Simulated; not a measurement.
The cell is MgZn2O3 (P-3m1) from a database structure; cell and atoms were relaxed with r2SCAN. The symmetry is P-3m1 (No. 164, trigonal); conventional cell a = 3.006 Å, c = 7.343 Å, 9.58 Å³ an atom. Around Mg lie 6 O at 2.10 Å; around Zn lie 6 O at 2.13–2.14 Å; around O lie 3 Mg at 2.10 Å and 3 Zn at 2.14 Å; around O lie 6 Zn at 2.13 Å.

```cif
data_structure
_symmetry_space_group_name_H-M 'P-3m1'
_symmetry_Int_Tables_number 164
_cell_length_a 3.0057
_cell_length_b 3.0057
_cell_length_c 7.3429
_cell_angle_alpha 90.000
_cell_angle_beta 90.000
_cell_angle_gamma 120.000
_cell_volume 57.45
loop_
_atom_site_label
_atom_site_type_symbol
_atom_site_symmetry_multiplicity
_atom_site_Wyckoff_symbol
_atom_site_fract_x
_atom_site_fract_y
_atom_site_fract_z
_atom_site_occupancy
Mg1 Mg 1 a 0.00000 0.00000 0.00000 1
Zn1 Zn 2 d 0.33333 0.66667 0.66829 1
O1 O 2 d 0.33333 0.66667 0.16137 1
O2 O 1 b 0.00000 0.00000 0.50000 1
```

The questions ask for values computed with an electronic-structure code on this geometry. Calculated for a static, non-magnetic cell.

Given (12×12×4 mesh): PBE gives a direct gap of 1.97 eV at Γ.

Question: Estimate the gap with r2SCAN on 12×12×4.

Answer: With r2SCAN the gap is 2.62 eV and direct, at Γ. The gap differs by +0.65 eV from PBE's.

Question: What does HSE06 give for the gap (6×6×2 mesh)?

Answer: With HSE06 the gap is 3.76 eV and direct, at Γ. The gap differs by +1.79 eV from PBE's.

Question: Roughly how does the cost of the HSE06 run (6×6×2) compare with r2SCAN's (12×12×4)?

Answer: About 6 times as much (110 core-seconds against 18 core-seconds, on 4 threads of Arm Neoverse V1, with other jobs on the host).

Question: Relaxed again with PBEsol, is the cell stable at the zone centre, and where do its optical modes lie?

Answer: The zone-centre optical frequencies run from 117 to 558 cm⁻¹, none imaginary (the rest of the zone wasn't tested). With the long-range field the highest mode reaches 624 cm⁻¹.

Question: How do the levels compare, in gap and in cost?

Answer: r2SCAN covers 37 % of the step from PBE to HSE06, while HSE06 needs about 6 times r2SCAN's cost (on a coarser mesh). All these functionals give a gap of the same kind, direct.

The meshes of the hybrids are coarse, so their gaps aren't converged to the digits shown.
